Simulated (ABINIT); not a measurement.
TiPd:

```
Pd Ti
1.0
     2.81471    0.00000    0.00000
     0.00000    2.81471    0.00000
     0.00000    0.00000    3.86576
Pd Ti
1 1
Direct
  0.50000 0.50000 0.50000
  0.00000 0.00000 0.00000
```

The cell comes from a database or a generator and needn't be the stable form of this composition.

- Program: ABINIT 10.8.3 (patched build)
- Task: relaxation of cell and atoms
- Functional: LDA
- Potentials or basis: JTH PAW LDA v2.0
- Cutoff: 599 eV
- k mesh: 9 × 9 × 7
- Occupations: fermi-dirac, width 0.05 eV
- Spin: no spin polarisation

At the start: pressure -8.7 GPa; volume 15.31 Å³/atom.

**Question.** How do energy, volume and symmetry change on relaxing?

**Answer.** Over 6 steps the energy falls by 22.2 meV/atom and the volume is 14.54 Å³/atom (-5.1 %); space group P4/mmm (No. 123, to 0.05 Å).

The path:
```csv
step,energy change (eV),largest force (eV/Å),pressure (GPa),volume (Å³)
1,0.0000,0.0000,-8.73,30.63
2,-0.0338,0.0000,-4.48,29.82
3,-0.0443,0.0000,0.37,29.02
4,-0.0444,0.0000,-0.02,29.08
5,-0.0444,0.0000,-0.02,29.08
6,-0.0444,0.0000,0.00,29.08
```

Final structure:
```cif
data_structure
_symmetry_space_group_name_H-M 'P 1'
_symmetry_Int_Tables_number 1
_cell_length_a 2.7659
_cell_length_b 2.7659
_cell_length_c 3.8006
_cell_angle_alpha 90.000
_cell_angle_beta 90.000
_cell_angle_gamma 90.000
_cell_volume 29.08
loop_
_atom_site_label
_atom_site_type_symbol
_atom_site_fract_x
_atom_site_fract_y
_atom_site_fract_z
_atom_site_occupancy
Pd1 Pd 0.50000 0.50000 0.50000 1
Ti1 Ti 0.00000 0.00000 0.00000 1
```

Run time: the LDA cell relaxation behind this (2 atoms in its input) took 6.3 min on one thread of Arm Neoverse V2. The command was `abinit run.abi > log 2>&1`. The host was shared, so the time is rough.
